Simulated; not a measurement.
**FeCl$_{3}$: converged, but where?**

We look at FeCl$_{3}$: an experimental structure (space group R-3), with 8 atoms per cell. Source: COD entry 1535681, which need not be the ambient phase.

These are results of DFT, PBE, PAW, plane waves, scalar-relativistic (development build ahead of 0.2.0), not measurements.

```yaml
crystal:
  lattice:
    - [3.02800003, 1.74821663, 5.80233]
    - [-3.02800003, 1.74821663, 5.80233]
    - [0.0, -3.49643327, 5.80233]
  atoms:
    - { symbol: Cl, position: [0.56419, 0.92252, 0.27939] }
    - { symbol: Cl, position: [0.92252, 0.27939, 0.56419] }
    - { symbol: Cl, position: [0.27939, 0.56419, 0.92252] }
    - { symbol: Cl, position: [0.43581, 0.07748, 0.72061] }
    - { symbol: Cl, position: [0.07748, 0.72061, 0.43581] }
    - { symbol: Cl, position: [0.72061, 0.43581, 0.07748] }
    - { symbol: Fe, position: [0.66652, 0.66652, 0.66652], spin: 4.0 }
    - { symbol: Fe, position: [0.33348, 0.33348, 0.33348], spin: -4.0 }
magnetization:
  spin_polarized: true
hamiltonian:
  xc: pbe
  pseudopotentials: { kind: paw }
basis:
  ecutwfc: 420
kpoints:
  mp_grid: { grid: [4, 4, 4] }
scf:
  occupations: { method: fermi_dirac, width: 0.05 }
  lower_state_search: "off"
output:
  forces: true
  stress: true
```

It took 16 s on 2 threads of Arm Neoverse V2 (shared host), peak memory 0.54 GiB.

The end of the output:

```
SCF converged after 15 iterations
an eigenvalue changed by more than its tolerance at an iteration that met the thresholds in force, so the SCF went on 1 time: the last check found none over its tolerance
Magnetization: 0.0000 μB (37.0000 up, 37.0000 down)
Absolute magnetization: 8.3468 μB (∫|ρ↑−ρ↓|, with the PAW one-centre terms)
Spin contamination: 4.7237 ħ² per cell (⟨S²⟩ above its minimum at these occupations)
Per-site moments (μB) at R_I (Å): [(0.0002, 0.9796), (0.0002, 0.9796), (0.0002, 0.9796), (-0.0002, 0.9796), (-0.0002, 0.9796), (-0.0002, 0.9796), (3.7297, 0.9796), (-3.7297, 0.9796)]
Free energy (F): -15443.685370 eV
Harris-Foulkes:  -15443.685370 eV  (|F-HF|=2.16e-9)
Internal energy: -15443.684513 eV  (E = F + TS)
E sigma→0 (E₀):  -15443.684942 eV
Entropy (-TS):   -0.000856 eV (-0.107 meV/atom)
Fermi energy:    3.766425 eV
--- Forces (eV/Å), atoms counted from 1 ---
  atom   1  Cl     0.00900085     0.01637470    -0.00614054
  atom   2  Cl     0.00968048    -0.01598232    -0.00614054
  atom   3  Cl    -0.01868133    -0.00039239    -0.00614054
  atom   4  Cl    -0.00900556    -0.01637154     0.00613940
  atom   5  Cl    -0.00967539     0.01598482     0.00613940
  atom   6  Cl     0.01868095     0.00038673     0.00613940
  atom   7  Fe    -0.00000000     0.00000000    -0.00396341
  atom   8  Fe     0.00000000    -0.00000000     0.00396483
--- Stress (GPa, compression-positive) ---
        2.023221       0.000000       0.000000
       -0.000000       2.023221       0.000000
        0.000000       0.000000       1.461690
  P = ⅓ Tr σ = 1.8360 GPa (18.360 kbar)
```

A semilocal functional without U tends to delocalise d and f electrons, and can give a metal where the real compound is an insulator. Gaps of semilocal functionals run low against measured ones.

Site moments are taken inside atomic spheres and don't add up to the total.

Task: Has the SCF ended in the lowest solution? If not, by how much is it too high?

Result: No lower state turned up: it is the lowest of 5 states reached by 13 converged runs, and the next lies 15.6 meV/atom higher (ferromagnetic, site moments Cl1 0.26, Cl2 0.26, Cl3 0.26, Cl4 0.26, Cl5 0.26, Cl6 0.26, Fe7 3.81, Fe8 3.81 μB, total 9.98 μB per cell, a gap of 0.37 eV on the k-mesh). That doesn't prove a ground state. Only collinear orders within this cell were tried; the true ground state may need a larger cell.
